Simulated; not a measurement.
**LiPd: a phonon run**

Aim: a sound phonon run of LiPd. The structure is shown as the input types it.

Program: an electronic-structure code. Level of theory: DFT, PBEsol, all-electron LAPW, scalar-relativistic; harmonic phonons by finite displacements. These are calculated values, not measurements.

### Step 1. The starting structure

Symmetry: P-6m2, No. 187, hexagonal system. Conventional cell: a = 2.714 Å, b = 2.714 Å, c = 4.105 Å, α = 90.00°, β = 90.00°, γ = 120.00°. Li (site symmetry -6m2) is surrounded by 6 Pd at 2.58 Å and 6 Li at 2.71 Å. Around Pd (site symmetry -6m2) lie 6 Li at 2.58 Å and 6 Pd at 2.71 Å.

As a file:

```
Li Pd
1.0
     2.71373    0.00000    0.00000
    -1.35687    2.35016    0.00000
     0.00000    0.00000    4.10522
Li Pd
1 1
Direct
  0.00000 0.00000 0.00000
  0.33333 0.66667 0.50000
```

### Step 2. The calculation

Input file input.yaml:

```yaml
crystal:
  lattice:
    - [2.71373452946, 0.0, 0.0]
    - [-1.35686726473, 2.35016304164, 0.0]
    - [0.0, 0.0, 4.10521621619]
  atoms:
    - { symbol: Li, position: [0.0, 0.0, 0.0] }
    - { symbol: Pd, position: [0.333333333333, 0.666666666667, 0.5] }
kpoints:
  mp_grid: { grid: [14, 14, 8] }
scf:
  occupations: { method: fermi_dirac, width: 0.05 }
hamiltonian:
  xc: pbesol
  pseudopotentials: { kind: all_electron, lapw: { basis_error: 0.001 } }
phonons:
  qmesh: [2, 2, 2]
  qpath:
    path:
      - [0.0, 0.0, 0.0]
      - [0.5, 0.0, 0.0]
      - [0.3333333333, 0.3333333333, 0.0]
      - [0.0, 0.0, 0.0]
      - [0.0, 0.0, 0.5]
      - [0.5, 0.0, 0.5]
      - [0.3333333333, 0.3333333333, 0.5]
      - [0.0, 0.0, 0.5]
      - [0.5, 0.0, 0.5]
    npoints: 6
  temperatures: { t_min: 0, t_max: 1000, t_step: 100 }
```

Started as:

```
$ dft run input.yaml --threads 1 --pin off --max-ram 3072MiB --backend cpu --events-out ev --progress --plain --runs-dir out
```

Standard output:

```text
LAPW: plane waves up to 8.788 Å⁻¹, error target 1.0e-3 eV per atom; small_component_spin mean_spin; Li in spheres of 1.189 Å, 3 of its electrons in bands, Dirac shells []; Pd in spheres of 1.316 Å, 28 of its electrons in bands, Dirac shells [] (how accurate: hamiltonian.pseudopotentials.lapw.basis_error, Limitations)
Engine: dft
Pseudopotentials: kind: all_electron
Pseudopotential: Li, LAPW, valence charge 3, lapw/all_electron/scalar/gaussian/Li, Koelling and Harmon's equation, gaussian nucleus
Pseudopotential: Pd, LAPW, valence charge 28, lapw/all_electron/scalar/gaussian/Pd, Koelling and Harmon's equation, gaussian nucleus
Functional definition: PBEsol
  exchange = pbesol_x
  correlation = pbesol_c
Crystal: 8 atoms, lattice volume = 104.728 Å³
Basis set: ecut = 294.2458342866513 eV, 1197 PW (Γ), FFT grids on a1, a1+a2, a3, exchange–correlation at level 2
Bands: 80, of which v1, the nominal top of the filled ones, is band 62 counted from 1 (61 counted from 0)
Symmetry: 16 space group operations
k-points: 96 of 392 (time reversal used)
Non-local potential: Li, projectors of the file, none
Non-local potential: Pd, projectors of the file, none
Initial density: superposition of atomic densities (chi_scale 0.1, normalization cell, long waves kept (reshape's long-wave potential 0.00 eV rms))
Initial wavefunctions: plane waves of lowest kinetic energy (no species holds an atomic orbital)
Functional: x = pbesol(κ = 0.804, μ = 0.12345679012345678), c = pbesol(β = 0.046)
iter 1 solved again at ethr=2.00e-2 eV; its pass at ethr=1.00e-1 eV (dr2=2.49e1 eV) is discarded
SCF iter   1: F=—  HF=-549789.034084 eV  |F-HF|=—  |Δ(HF+E_count)|=         —  Δρ=1.05e-1  dr2=2.49e1  ethr=2.00e-2  ⟨swp⟩=2.0  Hψ=48777  notcnv=0
preconditioner: auto → Kerker (q_TF=auto, 2.806 Å⁻¹)  [metal: Δε(μ)=0.053 eV  Ē_g=9.283 eV  σ=0.050 eV  W_gap=0.25  n_scr=48 (ndim 8)  ℏωp=24.1 eV  f_vac=0.000  D(μ)=2.25/eV (n_scr^D=10)]
```

Run time: 2.7 min. Hardware: 1 thread of Arm Neoverse V2, shared host.

### Step 3. Diagnosis

The run was stopped at its time limit. It gives no final result.


Remedy: restart with a longer limit.

### Step 4. Outcome

```
quantity        value
  ending  out of time
   cause   time limit
```

In words: Nothing from this run should be quoted.
